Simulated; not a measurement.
# CoGe: properties at the relaxed cell

An exercise on one series of results from a longer session: the logs are not shown, and one member is left open.

Computed with an electronic-structure code (DFT PBEsol, scalar-relativistic, plane waves, PAW, unless a step's input says otherwise).

1 further run of the same task is left out (set aside as unsound or not needed).

**The structure to begin with**

The structure is cubic, space group P2_13 (No. 198). The conventional cell has a = 4.568 Å, b = 4.568 Å, c = 4.568 Å, α = 90.00°, β = 90.00°, γ = 90.00°. Around Co (site symmetry 3) lie 7 Ge at 2.36 to 2.56 Å. Around Ge (site symmetry 3) lie 7 Co at 2.36 to 2.56 Å.

Structure file:

```
Co Ge
1.0
     4.56754    0.00000    0.00000
     0.00000    4.56754    0.00000
     0.00000    0.00000    4.56754
Co Ge
4 4
Direct
  0.13832 0.13832 0.13832
  0.36168 0.86168 0.63832
  0.63832 0.36168 0.86168
  0.86168 0.63832 0.36168
  0.84006 0.84006 0.84006
  0.65994 0.15994 0.34006
  0.34006 0.65994 0.15994
  0.15994 0.34006 0.65994
```

It goes back to an entry of the Materials Project.

It is the result of an earlier relaxation at this level (volume 11.91 Å³/atom; gap on the mesh: none (metal)).

Set-up of the first run:

Input file input.yaml:

```yaml
crystal:
  lattice:
    - [4.5675389837, 0.0, 0.0]
    - [0.0, 4.5675389837, 0.0]
    - [0.0, 0.0, 4.5675389837]
  atoms:
    - { symbol: Co, position: [0.1383174403, 0.1383174403, 0.1383174403] }
    - { symbol: Co, position: [0.3616825597, 0.8616825597, 0.6383174403] }
    - { symbol: Co, position: [0.6383174403, 0.3616825597, 0.8616825597] }
    - { symbol: Co, position: [0.8616825597, 0.6383174403, 0.3616825597] }
    - { symbol: Ge, position: [0.840056071, 0.840056071, 0.840056071] }
    - { symbol: Ge, position: [0.659943929, 0.159943929, 0.340056071] }
    - { symbol: Ge, position: [0.340056071, 0.659943929, 0.159943929] }
    - { symbol: Ge, position: [0.159943929, 0.340056071, 0.659943929] }
basis:
  ecutwfc: 420
kpoints:
  mp_grid: { grid: [8, 8, 8] }
  band_path:
    path:
      - [[0.0, 0.0, 0.0], [0.0, 0.5, 0.0], [0.5, 0.5, 0.0], [0.0, 0.0, 0.0], [0.5, 0.5, 0.5], [0.0, 0.5, 0.0]]
      - [[0.5, 0.5, 0.5], [0.5, 0.5, 0.0], [0.5, 0.0, 0.0]]
    npoints: 14
hamiltonian:
  xc: pbesol
scf:
  occupations: { method: gaussian, width: 0.1 }
  n_extra_bands: 20
output:
  forces: true
  stress: true
  eigenvalues: true
  populations: true
  dos: { projected: true, de: 0.02, nscf_kmesh: { grid: [12, 12, 12] } }
  bader: true
  write_density: true
  write_potential: true
  elf: true
  volumetric_format: npy
```

Command:

```sh
> dft run input.yaml --threads 2 --pin off --max-ram 5120MiB --backend cpu --events-out ev --progress --plain --runs-dir out
```

Steps of the session up to this table: Static run: bands, density of states and charges; The cell scaled to 0.97 of its volume; Point at V/V0 = 1.03; Point at V/V0 = 0.94; Volume × 1.06.

One table of the session follows, with a row left open; its other results are not shown here.

It belongs to the step «Energy against volume». 

```
volume (Å³/atom)  energy above the lowest point (meV/atom)  pressure (GPa)
          11.197                                      28.2           13.55
          11.554                                         ?               ?
          11.911                                       0.0            0.00
          12.269                                       5.8           -4.95
          12.626                                      21.4           -8.85
```

Q: Estimate the row for volume (Å³/atom) = 11.554 from the others.

Worked estimate for «energy above the lowest point (meV/atom)». A straight line through the neighbours (11.197, 28.2) and (11.911, 0.0) gives 28.2 + (0.0 − 28.2) × (11.554 − 11.197) / (11.911 − 11.197) = 14.1; a parabola fitted to 3 rows on both sides gives 7.5.

**Answer.** energy above the lowest point (meV/atom): 6.5; pressure (GPa): 6.11. In «energy above the lowest point (meV/atom)» the line misses by +7.6 and the parabola by +1.0.

Limits of these values: Spin polarisation is off in the runs that give these values; a magnetic solution could lie lower. Warnings in the runs' records: stress scf threshold loose.

Wall-clock times with 8 atoms in the input, where recorded: PBEsol relaxation (4 runs), 53 to 98 s each; PBEsol cell relaxation, 82 s; PBEsol single point, 2.3 min. They ran on 2 threads of Intel Xeon Platinum 8259CL (Skylake/Cascade Lake). Each time covers all that its run computed. The hosts were shared with other jobs. The program was a development build.
